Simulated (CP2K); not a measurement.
The system is MnBr2.

```xyz
6
Lattice="7.6400 0.0000 0.0000 -1.9100 3.3082 0.0000 0.0000 0.0000 6.1900" Properties=species:S:1:pos:R:3 pbc="T T T"
Br    1.9100    1.1027    4.6425
Br    5.7300    1.1027    4.6425
Br    0.0000    2.2055    1.5475
Br    3.8200    2.2055    1.5475
Mn    0.0000    0.0000    0.0000
Mn    3.8200    0.0000    0.0000
```

Program: CP2K 2026.2. Alike in all runs: task single point; level PBE; potentials or basis POTENTIAL_UZH Br GTH-PBE-q7; GTH_POTENTIALS Mn GTH-PBE-q15; DZVP-MOLOPT-PBE-GTH, DZVP-MOLOPT-SR-GTH basis; cell as given; k mesh 6 × 6 × 4; smearing fermi-dirac 0.05 eV.

Problem. Order these runs on this cell by their band gap on the k mesh, lowest first.
A. spin collinear, ferromagnetic start; MULTIPLICITY of the start 13; ADDED_MOS [24, 36]
B. spin collinear, zero start; MULTIPLICITY of the start 1; ADDED_MOS [24, 24]
C. spin collinear, antiferromagnetic start; MULTIPLICITY of the start 1; ADDED_MOS [24, 24]

Solution. B (metal), A (1.77 eV), C (2.08 eV).

Caveats: the basis of atomic orbitals isn't converged, which shifts pressures, moduli and gaps; semilocal functionals often make such compounds metallic where correlation or magnetic order opens a gap, which also shifts bond lengths (some runs).

A k mesh can miss the band edges.

Time and hardware: 3 timed runs behind this (PBE single point; inputs of 6 atoms) needed 73 s to 3.1 min of wall time each, on one thread of Arm Neoverse V1. Launch command: `OMP_NUM_THREADS=1 cp2k.psmp -i mnbr2_scf.inp -o mnbr2_scf.out`. The hosts were shared, so the times are rough.
